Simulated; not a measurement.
**LaRuSi3 (I4mm): the equilibrium volume**

At what volume is LaRuSi3 (I4mm) free of pressure?

Computed with an electronic-structure code (DFT PBE, scalar-relativistic, plane waves, PAW, unless a step's input says otherwise).

### Step 1. Starting point

The structure is tetragonal, space group I4mm (No. 107). Conventional cell: a = 4.280 Å, b = 4.280 Å, c = 9.998 Å, α = 90.00°, β = 90.00°, γ = 90.00°. La (site symmetry 4mm) is surrounded by 12 Si at 3.13 to 3.38 Å and 5 Ru at 3.41 to 3.44 Å. Ru (site symmetry 4mm) is surrounded by 5 Si at 2.38 Å. Around Si (site symmetry 4mm) lie 1 Ru at 2.38 Å and 4 Si at 2.65 Å and 4 La at 3.13 Å. Si (site symmetry 2mm) is surrounded by 2 Ru at 2.38 Å and 2 Si at 2.65 Å and 4 La at 3.20 to 3.38 Å.

Coordinates:

```cif
data_structure
_symmetry_space_group_name_H-M 'P 1'
_symmetry_Int_Tables_number 1
_cell_length_a 5.8434
_cell_length_b 5.8434
_cell_length_c 5.8434
_cell_angle_alpha 137.038
_cell_angle_beta 137.038
_cell_angle_gamma 62.380
_cell_volume 91.55
loop_
_atom_site_label
_atom_site_type_symbol
_atom_site_fract_x
_atom_site_fract_y
_atom_site_fract_z
_atom_site_occupancy
La1 La 0.99929 0.99929 0.00000 1
Ru1 Ru 0.65565 0.65565 0.00000 1
Si1 Si 0.41773 0.41773 0.00000 1
Si2 Si 0.26066 0.76066 0.50000 1
Si3 Si 0.76066 0.26066 0.50000 1
```

### Step 2. At the starting volume (PBE, 6×6×6 mesh)

File input.yaml:

```yaml
crystal:
  lattice:
    - [-2.13981444, 2.13981444, 4.99878558]
    - [2.13981444, -2.13981444, 4.99878558]
    - [2.13981444, 2.13981444, -4.99878558]
  atoms:
    - { symbol: La, position: [0.99929371, 0.99929371, 0.0] }
    - { symbol: Ru, position: [0.65565031, 0.65565031, 0.0] }
    - { symbol: Si, position: [0.41772753, 0.41772753, 0.0] }
    - { symbol: Si, position: [0.26066472, 0.76066472, 0.5] }
    - { symbol: Si, position: [0.76066472, 0.26066472, 0.5] }
basis:
  ecutwfc: 420
kpoints:
  mp_grid: { grid: [6, 6, 6] }
hamiltonian:
  xc: pbe
scf:
  occupations: { method: gaussian, width: 0.1 }
output:
  forces: true
  stress: true
  eigenvalues: true
```

The run is started by

```sh
> dft run input.yaml --threads 8 --pin off --max-ram 14336MiB --backend cpu --events-out ev --progress --plain --runs-dir out
```

What it wrote, shortened:

```text
Warning: RAYON_NUM_THREADS=8 ignored (pool sized by the plan → 8); use --threads N
[...]
Pseudopotentials: kind: paw
Pseudopotential: La, paw, valence charge 11, recommended cutoff 420 eV (normal), La.paw
Pseudopotential: Ru, paw, valence charge 16, recommended cutoff 420 eV (normal), Ru.paw
Pseudopotential: Si, paw, valence charge 4, recommended cutoff 420 eV (normal), Si.paw
Functional definition: PBE
[...]
Crystal: 5 atoms, lattice volume = 91.554 Å³
Basis set: ecut = 420 eV, 1769 PW (Γ), exchange–correlation on 80×80×80 points (8 copies of the dense FFT grid, shifted against one another)
Bands: 25, of which v1, the nominal top of the filled ones, is band 20 counted from 1 (19 counted from 0)
Symmetry: 8 space group operations
Space group: I4mm (ITA 107), of the structure as read, at distance tolerance 4.5e-5 Å
k-points: 30 of 216 (time reversal used)
[...]
SCF iter   1: F=—  HF=-14039.768028 eV  |F-HF|=—  |Δ(HF+E_count)|=         —  Δρ=3.58e-3  dr2=8.17e-3  ethr=1.77e-3  ⟨swp⟩=5.7  Hψ=3374  notcnv=0
[...]
SCF iter   6: F=-14039.769355 eV  HF=-14039.769355 eV  |F-HF|=1.28e-8  |Δ(HF+E_count)|=   1.02e-7  Δρ=5.90e-6  dr2=4.10e-8  ethr=2.56e-10  ⟨swp⟩=9.5  Hψ=3628  notcnv=0
[...]
SCF converged after 6 iterations
Free energy (F): -14039.769355 eV
[...]
E sigma→0 (E₀):  -14039.765058 eV
Entropy (-TS):   -0.008595 eV (-1.719 meV/atom)
Fermi energy:    12.435846 eV
[...]
--- Forces (eV/Å), atoms counted from 1 ---
  atom   1  La    -0.00000000     0.00000000    -0.07094439
  atom   2  Ru     0.00000000     0.00000000    -0.03088881
  atom   3  Si    -0.00000000     0.00000000     0.04417836
  atom   4  Si    -0.00000000     0.00000000     0.02879344
  atom   5  Si     0.00000000    -0.00000000     0.02879344
[...]
--- Stress (GPa, compression-positive) ---
       -0.441259       0.000000      -0.000000
        0.000000      -0.441259       0.000000
       -0.000000       0.000000       0.009035
  P = ⅓ Tr σ = -0.2912 GPa (-2.912 kbar)
--- Band table (eV; the first three rows and the last of 30) ---
  k-point 0: bands = ["-59.5643", "-29.6330", "-29.6330", "-29.6237", "-19.5855", "-3.5300", "-3.2968", "-3.2968", "1.3996", "6.3065", "6.6029", "8.1446", "8.1446", "9.2931", "9.7170", "10.5509", "10.7887", "11.7058", "11.7058", "13.0394", "13.0394", "14.1671", "14.7745", "14.8924", "14.9778"]
[...]
```

Run time: 0.97 s. Hardware: 8 threads of Arm Neoverse V2, shared host; peak memory 0.46 GiB.

In short: volume 18.311 Å³/atom, pressure -0.29 GPa, no gap.

### Step 3. Full relaxation

Edit input.yaml of step 2 so:

```diff
@@ -14,3 +14,3 @@
 kpoints:
-  mp_grid: { grid: [6, 6, 6] }
+  mp_grid: { grid: [10, 10, 10] }
 hamiltonian:
@@ -18,3 +18,3 @@
 scf:
-  occupations: { method: gaussian, width: 0.1 }
+  occupations: { method: gaussian, width: 0.05 }
 output:
@@ -23 +23,10 @@
   eigenvalues: true
+  write_density: true
+  write_potential: true
+  elf: true
+  volumetric_format: npy
+relax:
+  adjacent_minimum: "off"
+  f_tol: 0.005
+  max_steps: 80
+  cell: { stress_tol: 0.05 }
```

The run is started by

```sh
> dft run input.yaml --threads 8 --pin off --max-ram 14336MiB --backend cpu --events-out ev --progress --plain --runs-dir out
```

What it wrote, shortened:

```text
Warning: RAYON_NUM_THREADS=8 ignored (pool sized by the plan → 8); use --threads N
[...]
[... 5 set-up lines as earlier in the session ...]
[...]
Crystal: 5 atoms, lattice volume = 91.554 Å³
Basis set: ecut = 420 eV, 1769 PW (Γ), exchange–correlation on 80×80×80 points (8 copies of the dense FFT grid, shifted against one another)
Bands: 25, of which v1, the nominal top of the filled ones, is band 20 counted from 1 (19 counted from 0)
[... 2 set-up lines as earlier in the session ...]
k-points: 102 of 1000 (time reversal used)
[...]
  P = ⅓ Tr σ = -0.0053 GPa (-0.053 kbar)
--- Band table (eV; the first three rows and the last of 102) ---
[... band rows left out ...]
[...]
--- Relaxed structure (4 steps of the walk, 4 accepted, 1 SCFs on fresh bases) ---
  F+E_penalty+E_count = -14039.76420793 eV   max|allowed force component| = 2.244e-3 eV/Å   (the final SCF, on the basis selected at the relaxed cell)
  cell:  # Å, volume = 91.1990 Å³
    - [-2.1348364087718856, 2.1348364087718856, 5.002656909771324]
    - [2.1348364087718856, -2.1348364087718856, 5.002656909771324]
    - [2.1348364087718856, 2.1348364087718856, -5.002656909771324]
  atoms:
    - { symbol: La, position: [0.9988874752556839, 0.9988874752556839, -1.43474922499045e-33] }
    - { symbol: Ru, position: [0.6552811344516652, 0.6552811344516652, -2.908462466388196e-35] }
    - { symbol: Si, position: [0.4177580594210498, 0.4177580594210498, -1.9520126095681413e-33] }
    - { symbol: Si, position: [0.26103716043580044, 0.7610371604358003, 0.49999999999999994] }
    - { symbol: Si, position: [0.7610371604358003, 0.26103716043580044, 0.49999999999999994] }
```

Wall time 17 s (8 threads of Arm Neoverse V2, shared host); peak memory 0.63 GiB.

How the relaxation went:

```
step  energy from step 1 (meV/atom)  largest force component (eV/Å)  pressure (GPa)  volume (Å³/atom)
   1                            0.0                           0.055           -0.41            18.311
   2                           -0.2                           0.027            0.15            18.217
   3                           -0.2                           0.008            0.01            18.238
   4                           -0.2                           0.002           -0.01            18.240
   5                           -0.2                           0.002           -0.01            18.240
```

Step 1 is the start. Step 5 repeats the geometry before it on a plane-wave basis chosen anew for the final cell, which leaves the energy as it was. The run keeps the 8 symmetry operations that it found, so it can't reach a distortion that breaks them.

In short: volume 18.240 Å³/atom, pressure -0.01 GPa, no gap.

### Step 4. The cell, before and after

The cell before and after:

| cell as typed | before | after | change |
| --- | --- | --- | --- |
| a (Å) | 5.843 | 5.843 | 0 % |
| b (Å) | 5.843 | 5.843 | 0 % |
| c (Å) | 5.843 | 5.843 | 0 % |
| α (°) | 137.04 | 137.14 | +0.10° |
| β (°) | 137.04 | 137.14 | +0.10° |
| γ (°) | 62.38 | 62.22 | -0.16° |
| volume (Å³/atom) | 18.311 | 18.240 | -0.4 % |
| shortest distance (Å) | 2.379 | 2.376 | -0.1 % |
| space group | I4mm | I4mm | same |

### Step 5. Results

| quantity | value |
| --- | --- |
| volume | 18.240 Å³/atom |
| pressure | -0.01 GPa |
| conventional cell | a = 4.270 Å, b = 4.270 Å, c = 10.005 Å, α = 90.00°, β = 90.00°, γ = 90.00° |
| gap on the mesh | none (metal) |

**Reading.** From the first run shown, the volume went from 18.31 to 18.24 Å³/atom (-0.4 %) in 2 runs, where the pressure is zero within 0.01 GPa.
